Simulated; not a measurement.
## One structure, 3 elements: CoSi, CoGe, CoSn

Plane-wave DFT with scalar-relativistic PAW potentials, cutoff 420 eV, Γ-centred meshes chosen by cell and gap, Gaussian smearing with energies taken to zero width. Every cell was relaxed (cell and atoms) in a run of its own, within the symmetry of its start. Functional: PBE.

All members share space group P2_13 and the same sites; only the element on one set of sites changes (Si, Ge, Sn). Members needn't be the stable form of their composition. Energies over the elements, where given, are against the elements' standard states in the same functional (H₂, N₂, O₂ and halogens uncorrected, Hg as a solid). The first member:

Space group P2_13 (No. 198). a = 4.430 Å, b = 4.430 Å, c = 4.430 Å, α = 90.00°, β = 90.00°, γ = 90.00°
```json
{"atom": "Co", "site": "4a", "symmetry": ".3.", "x": "0.8550", "y": "0.6450", "z": "0.3550"}
{"atom": "Si", "site": "4a", "symmetry": ".3.", "x": "0.1568", "y": "0.3432", "z": "0.6568"}
```

```tsv
compound	V (Å³/atom)	a (Å)	energy over elements (eV/atom)
CoSi	10.87	4.430	-0.606
CoSn	15.79	5.018	0.082
```

Predict the member with Ge.

V (Å³/atom) 12.45, a (Å) 4.635, energy over elements (eV/atom) -0.194. Interpolating linearly in period between Si and Sn would give 13.33 Å³/atom (7.1 % too large), with -0.262 eV/atom over the elements. Over the whole series the volume grows at each step down the group; all are metallic on the mesh; binding against the elements weakens.

Spin polarisation was left out, and a magnetic state may lie lower.

Run times: 7 timed runs behind this (inputs of 2 to 8 atoms) took 1.4 s to 1.7 min of wall time each (median 34 s), on 1 to 4 threads of Arm Neoverse V2 (where recorded). Launch command of the longest: `dft run input.yaml --threads 2 --pin off --max-ram 5120MiB --backend cpu --events-out ev --progress --plain --runs-dir out`. Some hosts were shared, so the times are rough. The program was a development build.
